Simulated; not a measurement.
The system is RbH.

```
Rb H
1.0
     0.00000    3.01850    3.01850
     3.01850    0.00000    3.01850
     3.01850    3.01850    0.00000
Rb H
1 1
Direct
  0.00000 0.00000 0.00000
  0.50000 0.50000 0.50000
```

Base run:

| Item | Value |
| --- | --- |
| Program | unnamed code |
| Functional | PBEsol |
| Potentials or basis | all-electron LAPW, scalar-relativistic |
| Cutoff | 108 eV (chosen from the basis error) |
| Basis error allowed | 0.001 eV/atom |
| k mesh | 8 × 8 × 8 |
| Occupations | fermi-dirac, width 0.05 eV |
| Spin | no spin polarisation |

Its results: band gap on the k mesh 2.73 eV, direct; pressure -0.6 GPa.

The run is repeated on the same cell with these changes: functional from PBEsol to LDA. What comes out?

Band gap on the k mesh 2.53 eV, direct; pressure -1.5 GPa.

LDA binds more tightly than PBEsol, so the same cell stands under less pressure.

Wall-clock times with 2 atoms in the input: PBEsol single point, 3 s; LDA band structure, 3.3 s. They ran on one thread of Arm Neoverse V1. Each time covers all that its run computed. The hosts were shared, so the times are rough. The program was a development build.
